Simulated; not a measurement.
A crystal relaxed with r2SCAN has space group P3_121 (No. 152) and a = 4.920 Å, c = 5.415 Å.

```tsv
atom	site	x	y	z
Xx	3a	0.5311	0.5311	0.0000
O	6c	0.2692	0.4131	0.7844
```

The r2SCAN gap is indirect, 6.60 eV (K to Γ), below the direct gap of 6.89 eV at Γ–A (0.10 of the way from Γ). With HSE06 the valence top lies at K and the conduction bottom at Γ, 7.79 eV higher; the smallest vertical gap, at Γ–A (0.10 of the way from Γ), is 8.08 eV. The PBE gap is indirect, 5.95 eV (K to Γ), below the direct gap of 6.23 eV at Γ–A (0.10 of the way from Γ). Meshes: r2SCAN 6×6×6, HSE06 6×6×4, PBE 6×6×6. r2SCAN's ε∞ is 2.4 along all three axes, to this precision.

**Question.** Which element is Xx?
A. Si
B. C
C. Sn
D. Ge

**Answer.** A. Xx is Si: SiO2 (P3_121) from a database of computed structures. Around Si lie 4 O at 1.61–1.62 Å; around O lie 2 Si at 1.61–1.62 Å.

The values are computed, spin-unpolarised, and not measurements.

The meshes of the hybrids are coarse, so their gaps aren't converged to the digits shown.

Time and hardware: 8 timed runs behind this (inputs of 9 atoms) needed 4.9 s to 2 min of wall time each (median 29 s), on 2 threads of AMD EPYC 7R13 (Zen 3), plus one NVIDIA H100 GPU for 2 of the runs. The hosts were shared, so the times are rough. The program was a development build.
